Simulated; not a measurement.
**Sn films: biaxial stress and wafer bow**

Plane-wave DFT, PBEsol, scalar-relativistic PAW potentials, cutoff 420 eV, no spin-orbit coupling; no spin polarisation. Sn in space group Fd-3m, which needn't be the usual phase of this composition, strained equally along a and b of the conventional cell, with c and the atoms relaxed within the symmetry (a film with c along the normal). Stress is the in-plane mean, tension positive.

| strain (%) | stress (GPa) | E − E(0) (meV/atom) |
| --- | --- | --- |
| -3.0 | -2.05 | 12.9 |
| -2.0 | -1.32 | 5.5 |
| -1.0 | -0.63 | 1.3 |
| +0.0 | 0.03 | 0.0 |
| +1.0 | ? | 1.4 |
| +2.0 | 1.14 | 5.2 |
| +3.0 | 1.65 | 11.3 |

**Question.** Fit the stress, get the biaxial modulus and predict the missing row.

**Answer.** A parabola through the given rows is σ = 0.02 + 0.616 ε -0.0245 ε² GPa (ε in %), so M = dσ/dε = 62 GPa at zero. It predicts 0.61 GPa at +1.0 %; the run gave 0.60 GPa. The miss is 0.01 GPa, so the fit holds. The negative square term means that the film is stiffer in compression than in tension. The energies check it: E/V = Mε² at small strain, and a cubic fit with V = 34.98 Å³/atom gives M = 62 GPa, in agreement.

**Question.** How much does a 100 nm film at -0.3 % strain bow a 300 mm Si(001) wafer 775 μm thick?

**Answer.** The fit, without its small constant, gives σ = -0.19 GPa. Stoney's formula, κ = 6σt_f/(M_s t_s²) with M_s = 180.5 GPa for Si(001) (literature), gives |κ| = 1.05×10⁻³ m⁻¹ and a bow κr²/2 = 11.8 μm at r = 150 mm, with the film side convex (compression pushes the centre up). This assumes a single-crystal or fully textured, unrelaxed film at 0 K.

The cell has no gap in any row, so the stresses hang on mesh and smearing.

Cost: about 21 core-minutes for the runs cited, on Intel Xeon Platinum 8259CL (Skylake/Cascade Lake) (shared hosts).